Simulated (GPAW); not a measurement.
Input of a GPAW 26.7.0 run:

The input run.py:

```python
from ase.dft.bandgap import bandgap
from ase.io import read, write
from ase.units import Bohr, GPa
from gpaw import GPAW, PW
from gpaw.elf import elf_from_dft_calculation

atoms = read('HfTe2.xyz')

calc = GPAW(mode=PW(600),
            xc='PBE',
            kpts={'size': (8, 8, 4), 'gamma': True},
            occupations={'name': 'methfessel-paxton', 'order': 0, 'width': 0.023},
            nbands=24,
            convergence={'density': 1e-05, 'energy': 1e-05},
            maxiter=150,
            txt='gpaw.txt')
atoms.calc = calc
energy = atoms.get_potential_energy()
forces = atoms.get_forces()
stress = atoms.get_stress()
calc.write('gs.gpw')
write('result.traj', atoms)
print(f'Energy: {energy:.6f} eV')
print('Forces (eV/A):')
print(forces.round(4))
print('Stress (GPa):', (stress / GPa).round(3))
print('Fermi level:', round(calc.get_fermi_level(), 4), 'eV')
print(f'Gap: {bandgap(calc)[0]:.4f} eV, direct: {bandgap(calc, direct=True)[0]:.4f} eV')

# fields on the real-space grid
write('density.cube', atoms, data=calc.get_pseudo_density() * Bohr**3)
write('potential.cube', atoms, data=calc.get_electrostatic_potential())
write('elf.cube', atoms, data=elf_from_dft_calculation(calc).data)
```

The input HfTe2.xyz:

```xyz
3
Lattice="3.9924001523 0.0000000000 0.0000000000 -1.9962000762 3.4575199540 0.0000000000 0.0000000000 0.0000000000 7.0323627100" Properties=species:S:1:pos:R:3 pbc="T T T"
Hf     0.0000000000      0.0000000000      0.0000000000
Te     1.9962000763      1.1525066512      5.2932548408
Te    -0.0000000002      2.3050133028      1.7391078692
```

Potentials or basis: GPAW PAW data sets (gpaw-data 1.2.1), pw.

Run with:

```console
$ OMP_NUM_THREADS=1 python run.py
```

Estimate the band gap on the k mesh.

none (metal or under the smearing width).

What does it give for the largest force?

0.204 eV/Å.

Estimate the pressure.

0.5 GPa.

Stress tensor (GPa, compression positive):
```
0.10 0.00 0.00
0.00 0.10 0.00
0.00 0.00 1.33
```

Caveat: this functional lacks dispersion, which binds the layers, so the pressure and a relaxed spacing across them are unreliable. The run has no spin-orbit coupling, so splittings on Hf, Te are missing.

The PBE single point behind this (3 atoms in its input) took 44 s of wall time on one thread of Arm Neoverse V2. The host was shared with other jobs.
